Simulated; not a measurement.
## Phonons of Cu2S

Computed with an electronic-structure code (plane waves, PAW, 420 eV cutoff): PBEsol, scalar-relativistic, no spin polarisation, Gaussian smearing of 0.15 eV; PAW files: the program's generated set soft_2.

```yaml
crystal:
  lattice:
    - [0.00000, 2.73538, 2.73538]
    - [2.73538, 0.00000, 2.73538]
    - [2.73538, 2.73538, 0.00000]
  atoms:
    - { symbol: Cu, position: [0.75000, 0.75000, 0.75000] }
    - { symbol: Cu, position: [0.25000, 0.25000, 0.25000] }
    - { symbol: S, position: [0.00000, 0.00000, 0.00000] }
```

The chain of runs began from a structure of the Materials Project database, expanded in volume; all values here are this work's own. Such entries can be computed or ordered models and not known phases.

Force constants come from finite displacements in a 2×2×2 supercell (the unit cell's 10×10×10 k-mesh, folded to it); the long-range dipole term is not included. Points in reciprocal vectors of this cell: Γ = (0.000, 0.000, 0.000), X = (0.500, 0.000, 0.500), U = (0.625, 0.250, 0.625), K = (0.375, 0.375, 0.750), L = (0.500, 0.500, 0.500), W = (0.500, 0.250, 0.750).

Question: Is the structure dynamically stable along this path, and where does the spectrum end?

Answer: Yes: no branch is imaginary beyond numerical noise. The highest frequency is 312 cm⁻¹, at L. Points that don't fit the supercell are interpolated. The lowest branch at L is only 24 cm⁻¹, so the structure is close to an instability there.

Frequencies at the named points (cm⁻¹, imaginary ones negative):
```tsv
point	ω (cm⁻¹)
Γ	0 0 0 78 78 78 122 122 122
X	28 28 68 86 86 138 262 262 306
U	38 69 70 84 86 133 248 281 291
K	38 69 70 84 86 133 248 281 291
L	24 24 63 103 103 131 205 205 312
W	56 72 76 76 85 131 262 283 283
```

Question: What does the harmonic approximation give for the vibrational free energy, entropy and heat capacity?

Answer: Zero-point energy 24.6 meV/atom.
```
T (K)  F_vib (meV/atom)  S (J/K per mole of atoms)  C_V (J/K per mole of atoms)
  100              16.4                       18.2                         18.2
  200             -10.5                       32.5                         22.6
  300             -49.4                       42.0                         23.8
  400             -96.7                       48.9                         24.3
  500            -150.3                       54.4                         24.5
  600            -209.0                       58.9                         24.7
  700            -272.1                       62.7                         24.7
  800            -338.8                       66.0                         24.8
  900            -408.7                       68.9                         24.8
 1000            -481.4                       71.5                         24.8
```

The highest mode, 312 cm⁻¹, is worth 450 K. At 300 K the heat capacity has reached 96 % of the classical limit 3R = 24.9 J/K per mole of atoms: a mode at k_BT already holds 92 % of its classical share, and one at 1.5 k_BT 83 %.

The crystal is a metal or nearly so; low and unstable modes depend on mesh and smearing.

It ran for 3.1 min on 4 threads of Arm Neoverse V1, on a shared host, peak memory 2.5 GiB.
